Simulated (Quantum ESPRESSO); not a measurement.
Runs of Quantum ESPRESSO 7.5 on HgS. The structure is cubic, space group Fm-3m (No. 225). Conventional cell: a = 5.582 Å, b = 5.582 Å, c = 5.582 Å, α = 90.00°, β = 90.00°, γ = 90.00°. Hg (site symmetry m-3m) has 6 S at 2.79 Å as nearest neighbours. S (site symmetry m-3m) has 6 Hg at 2.79 Å as nearest neighbours. Measurements of this composition are mostly on another form, of space group No. 152.

| level | potentials or basis | spin | cutoff (eV) | form of the LDA correlation | gap on the mesh (eV) | pressure (GPa) |
| --- | --- | --- | --- | --- | --- | --- |
| LDA | GBRV 1.5 LDA | off | 612 | PZ81 | none | -7.0 |
| PBEsol | PseudoDojo 0.4 FR PBEsol standard | SOC, no magnetisation | 898 | - | none | (a) |
| AM05 | PseudoDojo 0.4.1 SR PBE standard | off | 898 | - | none | -4.4 |
| BP86 | PseudoDojo 0.4.1 SR PBE standard | off | 898 | - | none | -0.1 |

Alike in all rows: task band structure; cell as given; k mesh 8 × 8 × 8; smearing fermi-dirac 0.05 eV.

Estimate the missing entries.

(a) -5.5.

Caveats: spin-orbit coupling is left out, which moves the levels of the heavy elements (some runs); the potentials were made for another functional, which shifts forces and pressure (some runs); some levels on the path didn't converge (some runs).

A k mesh can miss the band edges, and rows without SOC leave out spin-orbit coupling on Hg.

A gap of «none» marks a metal or a gap under the smearing width.

The runs don't all hold the same shells in valence.

Runs at the PBE level aren't shown here.

Wall-clock times with 2 atoms in the input: LDA band structure, 29 s; BP86 band structure, 48 s; AM05 band structure, 49 s; PBEsol band structure with spin-orbit coupling, 3.6 min. They ran on one thread of Arm Neoverse V2. Each time covers all that its run computed. The hosts were shared with other jobs.
